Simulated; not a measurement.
# Ti2O (P-3m1): reference runs

Aim: a first look at Ti2O with PBE, on the cell as given and on a disturbed one.

Program: an electronic-structure code. These are calculated values, not measurements. Logs are shortened: lines on timing, memory, paths and dates and some standing lists are left out, and cuts for length are marked.

## 1. The crystal as given

The structure is trigonal, space group P-3m1 (No. 164). The conventional cell has a = 2.919 Å, b = 2.919 Å, c = 4.713 Å, α = 90.00°, β = 90.00°, γ = 120.00°. Around Ti (site symmetry 3m) lie 3 O at 2.14 Å. Around O (site symmetry -3m) lie 6 Ti at 2.14 Å.

## 2. Single point, PBE

input.yaml

```yaml
crystal:
  lattice:
    - [2.9194, 0.0, 0.0]
    - [-1.4597, 2.5282745638, 0.0]
    - [0.0, 0.0, 4.713]
  atoms:
    - { symbol: Ti, position: [0.3333333333, 0.6666666667, 0.72126] }
    - { symbol: Ti, position: [0.6666666667, 0.3333333333, 0.27874] }
    - { symbol: O, position: [0.0, 0.0, 0.0] }
kpoints:
  mp_grid: { grid: [10, 10, 6] }
scf:
  occupations: { method: fermi_dirac, width: 0.05 }
hamiltonian:
  xc: pbe
  pseudopotentials: { kind: all_electron, lapw: { basis_error: 0.001 } }
output:
  forces: true
  stress: true
  eigenvalues: true
  populations: true
```

Potentials or basis: all-electron LAPW, scalar-relativistic.

On the command line:

```
$ dft run input.yaml --threads 2 --pin off --max-ram 6144MiB --backend cpu --events-out ev --progress --plain --runs-dir out
```

Output:

```text
Warning: RAYON_NUM_THREADS=2 ignored (pool sized by the plan → 2); use --threads N
Ti: projections on atomic orbitals take those of the free atom 1s2 2s2 2p6 3s2 3p6 3d2 4s2, of charge +0.00 (hamiltonian.pseudopotentials.projection_atoms)
O: projections on atomic orbitals take those of the free atom 1s2 2s2 2p4, of charge +0.00 (hamiltonian.pseudopotentials.projection_atoms)
LAPW: plane waves up to 9.517 Å⁻¹, error target 1.0e-3 eV per atom; small_component_spin mean_spin; O in spheres of 0.987 Å, 8 of its electrons in bands, Dirac shells []; Ti in spheres of 1.150 Å, 18 of its electrons in bands, Dirac shells [] (how accurate: hamiltonian.pseudopotentials.lapw.basis_error, Limitations)
Engine: dft, aarch64-unknown-linux-gnu
Pseudopotentials: kind: all_electron
Pseudopotential: Ti, LAPW, valence charge 18, lapw/all_electron/scalar/gaussian/Ti, Koelling and Harmon's equation, gaussian nucleus
Pseudopotential: O, LAPW, valence charge 8, lapw/all_electron/scalar/gaussian/O, Koelling and Harmon's equation, gaussian nucleus
Functional definition: PBE
  parameter kappa = 0.804
  parameter beta = 0.06672455060314922
  exchange = pbe_x(kappa = kappa, mu = beta*pi^2/3)
  correlation = pbe_c(beta = beta)
Crystal: 3 atoms, lattice volume = 34.787 Å³
Basis set: ecut = 345.0484584017617 eV, 537 PW (Γ), exchange–correlation at level 2
Bands: 27, of which v1, the nominal top of the filled ones, is band 22 counted from 1 (21 counted from 0)
Symmetry: 12 space group operations
Space group: P-3m1 (ITA 164), of the structure as read, at distance tolerance 3.3e-5 Å
k-points: 72 of 600
Non-local potential: Ti, projectors of the file, none
Non-local potential: O, projectors of the file, none
Initial density: superposition of atomic densities (chi_scale 0.1, normalization cell, long waves kept (reshape's long-wave potential 0.16 eV rms))
Initial wavefunctions: plane waves of lowest kinetic energy (no species holds an atomic orbital)
Functional: x = pbe(κ = 0.804, μ = 0.2195149727645171), c = pbe(β = 0.06672455060314922)
iter 1 solved again at ethr=5.75e-3 eV; its pass at ethr=1.00e-1 eV (dr2=2.53e0 eV) is discarded
SCF iter   1: F=—  HF=-48519.280785 eV  |F-HF|=—  |Δ(HF+E_count)|=         —  Δρ=8.24e-2  dr2=2.53e0  ethr=5.75e-3  ⟨swp⟩=2.0  Hψ=12527  notcnv=0
preconditioner: auto → Kerker (q_TF=auto, 2.837 Å⁻¹)  [metal: Δε(μ)=0.080 eV  Ē_g=9.445 eV  σ=0.050 eV  W_gap=0.34  n_scr=22 (ndim 8)  ℏωp=23.6 eV  f_vac=0.000  D(μ)=0.58/eV (n_scr^D=2)]
SCF iter   2: F=—  HF=-48518.260934 eV  |F-HF|=—  |Δ(HF+E_count)|=    1.02e0  Δρ=3.07e-2  dr2=1.15e0  ethr=5.75e-3  ⟨swp⟩=3.0  Hψ=6132  notcnv=0
SCF iter   3: F=—  HF=-48517.999248 eV  |F-HF|=—  |Δ(HF+E_count)|=   2.62e-1  Δρ=3.01e-2  dr2=6.05e-1  ethr=2.62e-3  ⟨swp⟩=2.0  Hψ=5979  notcnv=0
SCF iter   4: F=—  HF=-48517.881922 eV  |F-HF|=—  |Δ(HF+E_count)|=   1.17e-1  Δρ=8.66e-3  dr2=1.00e-1  ethr=1.38e-3  ⟨swp⟩=2.0  Hψ=6338  notcnv=0
SCF iter   5: F=—  HF=-48517.857362 eV  |F-HF|=—  |Δ(HF+E_count)|=         —  Δρ=4.74e-3  dr2=1.64e-2  ethr=2.27e-4  ⟨swp⟩=2.9  Hψ=6498  notcnv=0
the basis was enlarged: its passes take 622.3 KiB over the memory plan, 2 of 2 planned eigensolver slots
iter 6 solved again at ethr=2.03e-6 eV; its pass at ethr=3.72e-5 eV (dr2=8.92e-4 eV) is discarded
SCF iter   6: F=—  HF=-48517.851963 eV  |F-HF|=—  |Δ(HF+E_count)|=   5.40e-3  Δρ=1.17e-3  dr2=8.85e-4  ethr=2.03e-6  ⟨swp⟩=2.0  Hψ=10374  notcnv=0
SCF iter   7: F=—  HF=-48517.851555 eV  |F-HF|=—  |Δ(HF+E_count)|=   4.09e-4  Δρ=5.38e-4  dr2=1.31e-4  ethr=2.01e-6  ⟨swp⟩=3.0  Hψ=6295  notcnv=0
SCF iter   8: F=—  HF=-48517.851480 eV  |F-HF|=—  |Δ(HF+E_count)|=   7.41e-5  Δρ=2.98e-4  dr2=5.50e-5  ethr=2.97e-7  ⟨swp⟩=2.0  Hψ=6068  notcnv=0
SCF iter   9: F=—  HF=-48517.851461 eV  |F-HF|=—  |Δ(HF+E_count)|=   1.91e-5  Δρ=1.49e-4  dr2=1.29e-5  ethr=1.25e-7  ⟨swp⟩=2.0  Hψ=6069  notcnv=0
SCF iter  10: F=—  HF=-48517.851456 eV  |F-HF|=—  |Δ(HF+E_count)|=   5.10e-6  Δρ=2.02e-5  dr2=1.88e-7  ethr=2.94e-8  ⟨swp⟩=2.1  Hψ=6080  notcnv=0
SCF iter  11: F=-48517.851456 eV  HF=-48517.851456 eV  |F-HF|=8.71e-9  |Δ(HF+E_count)|=   3.93e-8  Δρ=5.15e-6  dr2=1.10e-8  ethr=4.26e-10  ⟨swp⟩=2.2  Hψ=6087  notcnv=0
SCF 1 converged in 11 iterations: F = -48517.851456 eV  dr2 = 1.10e-8
SCF converged after 11 iterations
Free energy (F): -48517.851456 eV
Harris-Foulkes:  -48517.851456 eV  (|F-HF|=8.71e-9)
Internal energy: -48517.844313 eV  (E = F + TS)
E sigma→0 (E₀):  -48517.847885 eV
Entropy (-TS):   -0.007143 eV (-2.381 meV/atom)
Fermi energy:    16.554438 eV
--- Per-component energies (eV) ---
  E_band       = -6269.124275
  E_kinetic    = 48970.332885
  E_xc         = -2532.388616
  E_electrostatic = -94955.788582  (all electrons and nuclei)
  E_smearing   = -0.007143  (= −TS)
  E_closure    = 0.000000  (closes the sum)
  E_atoms      = -48494.145604  (free atoms, spherical and without spin; not in F)
  Σ components = -48517.851456   (vs F -48517.851456, Δ=0.00e0)
  Basis errors (estimates in eV, not in F): energy 3.1e-4 per atom: plane waves 2.7e-4 (1.5e-4 summed), levels above the bands 5.7e-17, relativity 2.7e-8, radial functions 4.3e-5, core shells 1.3e-6; eigenvalues (radial functions only) 1.0e-6; not estimated: angular momenta, meshes, grids; target (lapw.basis_error) 1.0e-3; muffin-tin radii O 0.987 Å, Ti 1.150 Å
--- Forces (eV/Å), atoms counted from 1 ---
  atom   1  Ti     0.00000000    -0.00000000     1.11143236
  atom   2  Ti    -0.00000000     0.00000000    -1.11143236
  atom   3  O      0.00000000     0.00000000     0.00000000
  max |Σ_I F_I| component: 2.22e-16 eV/Å
--- Stress (GPa, compression-positive) ---
        9.893262       0.000000       0.000000
        0.000000       9.893262       0.000000
        0.000000       0.000000      15.893970
  P = ⅓ Tr σ = 11.8935 GPa (118.935 kbar)
--- Band table (eV; the first three rows and the last of 72) ---
  k-point 0: bands = ["-491.7561", "-421.9220", "-421.9220", "-421.9093", "-421.9093", "-421.9093", "-421.9093", "-40.5704", "-40.3884", "-17.3122", "-16.5357", "-16.5357", "-16.4219", "-16.4100", "-16.4100", "-4.5151", "8.9593", "10.8030", "10.8030", "12.8356", "16.1196", "16.9396", "17.0135", "17.0135", "17.4997", "17.4997", "17.9356"]
  k-point 1: bands = ["-491.7561", "-421.9220", "-421.9220", "-421.9093", "-421.9093", "-421.9093", "-421.9093", "-40.5633", "-40.3956", "-17.2612", "-16.5325", "-16.5325", "-16.4799", "-16.4132", "-16.4132", "-4.4960", "8.8229", "10.7789", "10.7789", "13.1618", "15.8280", "16.9661", "16.9661", "17.2680", "17.5137", "17.5137", "18.2173"]
  k-point 2: bands = ["-491.7561", "-421.9220", "-421.9220", "-421.9093", "-421.9093", "-421.9093", "-421.9093", "-40.5470", "-40.4124", "-17.1262", "-16.6287", "-16.5256", "-16.5256", "-16.4202", "-16.4202", "-4.4577", "8.5839", "10.7320", "10.7320", "13.9150", "15.3700", "16.7549", "16.7549", "17.7418", "18.0203", "18.0203", "18.5751"]
  k-point 71: bands = ["-491.7561", "-421.9220", "-421.9220", "-421.9093", "-421.9093", "-421.9093", "-421.9093", "-40.3947", "-40.3800", "-17.0653", "-17.0645", "-16.9120", "-16.8001", "-16.5269", "-16.5064", "-3.9629", "8.8364", "9.2528", "9.7043", "14.9212", "15.6690", "15.6796", "17.7703", "17.8754", "18.4206", "19.3425", "19.4316"]
--- Löwdin populations: 3 sites ---
  site symbol       q [e]
     0     Ti     21.5205
     1     Ti     21.5205
     2      O      8.7332
  spilling = 0.004344 (of n_electrons = 52.000000)
```

populations.tsv:

```text
# site	symbol	l	j	q
# orbitals = lowdin
# n_electrons = 52.000000
# spilling = 0.004344
# projection_atom_Ti: 1s2 2s2 2p6 3s2 3p6 3d2 4s2
# projection_atom_O: 1s2 2s2 2p4
0	Ti	0_1S	-	1.999972
0	Ti	0_2S	-	1.998392
0	Ti	0_3S	-	1.957618
0	Ti	0_4S	-	0.661990
0	Ti	1_2P	-	5.999974
0	Ti	1_3P	-	5.989860
0	Ti	2_3D	-	2.912649
1	Ti	0_1S	-	1.999972
1	Ti	0_2S	-	1.998392
1	Ti	0_3S	-	1.957618
1	Ti	0_4S	-	0.661990
1	Ti	1_2P	-	5.999974
1	Ti	1_3P	-	5.989860
1	Ti	2_3D	-	2.912649
2	O	0_1S	-	1.998161
2	O	0_2S	-	1.747087
2	O	1_2P	-	4.987944
```

Run time: 15 s. Hardware: 2 threads of Arm Neoverse V2, shared host; peak memory 0.45 GiB.

What came out:

```
Free energy            : -48517.8515 eV
Pressure               : 11.9 GPa
Largest force          : 1.111 eV/Å
Band gap on the k mesh : none (metal or under the smearing width)
Loewdin charges        : Ti +0.48; O -0.73 e
```

Forces on the atoms (eV/Å):
```
Ti   0.000  0.000  1.111
Ti   0.000  0.000 -1.111
O    0.000  0.000  0.000
```

Caveat: the atomic charges don't sum to the cell's charge; semilocal functionals often make such compounds metallic where correlation or magnetic order opens a gap, which also shifts bond lengths; forces of over 1 eV/Å show positions far from the minimum, so gaps and moduli don't describe the material at rest.

## 3. Single point, PBE (atoms moved at random, drawn with an rms of 0.05 Å)

input.yaml, as its differences from that of step 2:

```diff
@@ -6,5 +6,5 @@
   atoms:
-    - { symbol: Ti, position: [0.3333333333, 0.6666666667, 0.72126] }
-    - { symbol: Ti, position: [0.6666666667, 0.3333333333, 0.27874] }
-    - { symbol: O, position: [0.0, 0.0, 0.0] }
+    - { symbol: Ti, position: [0.342091, 0.661709, 0.729145] }
+    - { symbol: Ti, position: [0.67207, 0.343245, 0.283704] }
+    - { symbol: O, position: [0.012658, 0.011272, 0.001225] }
 kpoints:
```

Potentials or basis: all-electron LAPW, scalar-relativistic.

On the command line:

```
$ dft run input.yaml --threads 2 --pin off --max-ram 6144MiB --backend cpu --events-out ev --progress --plain --runs-dir out
```

Run time: 2 min. Hardware: 2 threads of Arm Neoverse V2, shared host; peak memory 0.96 GiB.

Results (log left out):

| Property | Result |
| --- | --- |
| Free energy | -48517.8557 eV |
| Pressure | 12.0 GPa |
| Largest force | 1.117 eV/Å |
| Band gap on the k mesh | none (metal or under the smearing width) |
| Loewdin charges | Ti +0.48, +0.47; O -0.73 e |

Forces on the atoms (eV/Å):
```
Ti  -0.079  0.213  0.777
Ti   0.109 -0.005 -1.112
O   -0.030 -0.208  0.334
```

Stress tensor (GPa, compression positive):
```
10.43 -0.31  0.09
-0.31 10.02 -0.32
 0.09 -0.32 15.61
```

Levels at points of the mesh, in eV from the Fermi level:
```tsv
k point	band 20	band 21	band 22	band 23	band 24	band 25	band 26	band 27	band 28	band 29
(0.00, 0.00, 0.00)	-5.84	-5.79	-3.71	-0.40	0.32	0.48	0.54	0.93	1.03	1.31
(0.00, 0.00, -0.50)	-5.94	-5.87	-2.00	-1.60	0.11	0.13	1.40	1.94	2.05	2.27
(0.00, -0.50, 0.00)	-6.94	-6.30	-2.82	-1.41	-0.46	1.24	1.69	3.00	3.12	3.15
(0.00, -0.50, -0.50)	-6.95	-6.20	-1.64	-1.43	-0.65	-0.35	0.85	2.94	3.10	3.21
(-0.50, 0.00, 0.00)	-6.94	-6.33	-2.80	-1.39	-0.47	1.22	1.74	2.95	3.11	3.15
(-0.50, 0.00, -0.50)	-6.96	-6.23	-1.62	-1.40	-0.60	-0.41	0.87	2.95	3.09	3.25
(-0.50, -0.50, 0.00)	-6.95	-6.36	-2.78	-1.34	-0.49	1.25	1.76	2.93	3.06	3.14
(-0.50, -0.50, -0.50)	-6.98	-6.27	-1.58	-1.35	-0.54	-0.50	0.88	2.97	3.07	3.26
```

Caveat: the atomic charges don't sum to the cell's charge; semilocal functionals often make such compounds metallic where correlation or magnetic order opens a gap, which also shifts bond lengths.
